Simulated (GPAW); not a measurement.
AlAs: band structure with PBE

Crystal: AlAs.

```xyz
4
Lattice="4.0024 0.0000 0.0000 -2.0012 3.4662 0.0000 0.0000 0.0000 6.5778" Properties=species:S:1:pos:R:3 pbc="T T T"
As    2.0012    1.1554    5.7577
As    0.0000    2.3108    2.4688
Al    2.0012    1.1554    3.2934
Al    0.0000    2.3108    0.0045
```

Measurements of this composition are mostly on another form, of space group No. 216.

```
Program             : GPAW 26.7.0
Task                : band structure
Functional          : PBE
Potentials or basis : GPAW PAW data sets (gpaw-data 1.2.1)
Cutoff              : 600 eV
Basis               : pw
k mesh              : 6 × 6 × 4
Occupations         : fermi-dirac, width 0.05 eV
Spin                : no spin polarisation
Maxiter             : 150
Band path           : GMKGALHA,LM,KH
Band points         : 60
```

The pressure is 2.4 GPa. The largest force is 0.010 eV/Å, the band gap on the k mesh is 1.74 eV, indirect (least direct gap 1.78 eV) and the band gap along the path is 1.71 eV, indirect (least direct gap 1.78 eV).

Forces in eV/Å, atoms in the order of the input:
```
As   0.000  0.000 -0.010
As   0.000  0.000 -0.010
Al   0.000  0.000  0.010
Al   0.000  0.000  0.010
```

Stress tensor (GPa, compression positive):
```
2.47 0.00 0.00
0.00 2.47 0.00
0.00 0.00 2.34
```

Levels at the corners of the path, in eV from the valence-band top:
```csv
point,band 4,band 5,band 6,band 7,band 8,band 9,band 10,band 11,band 12,band 13
Γ,-0.97,-0.97,-0.12,0.00,0.00,1.78,2.03,3.97,3.97,4.42
M,-4.69,-3.55,-2.25,-2.07,-0.91,1.74,3.03,3.80,4.59,5.91
K,-4.85,-4.07,-2.64,-2.64,-2.47,2.18,5.85,5.85,6.25,6.57
Γ,-0.97,-0.97,-0.12,0.00,0.00,1.78,2.03,3.97,3.97,4.42
A,-3.50,-0.54,-0.54,-0.54,-0.54,2.55,2.55,4.56,4.56,4.56
L,-5.55,-1.75,-1.75,-1.69,-1.69,1.94,1.94,3.11,3.11,6.82
H,-5.38,-3.44,-3.44,-1.32,-1.32,2.70,2.70,4.60,4.60,6.77
A,-3.50,-0.54,-0.54,-0.54,-0.54,2.55,2.55,4.56,4.56,4.56
L,-5.55,-1.75,-1.75,-1.69,-1.69,1.94,1.94,3.11,3.11,6.82
M,-4.69,-3.55,-2.25,-2.07,-0.91,1.74,3.03,3.80,4.59,5.91
K,-4.85,-4.07,-2.64,-2.64,-2.47,2.18,5.85,5.85,6.25,6.57
H,-5.38,-3.44,-3.44,-1.32,-1.32,2.70,2.70,4.60,4.60,6.77
```

It took 76 s on 1 thread of Arm Neoverse V1 (shared host), peak memory 0.36 GiB.

A hybrid or GW would open this gap; PBE tends to underestimate it.
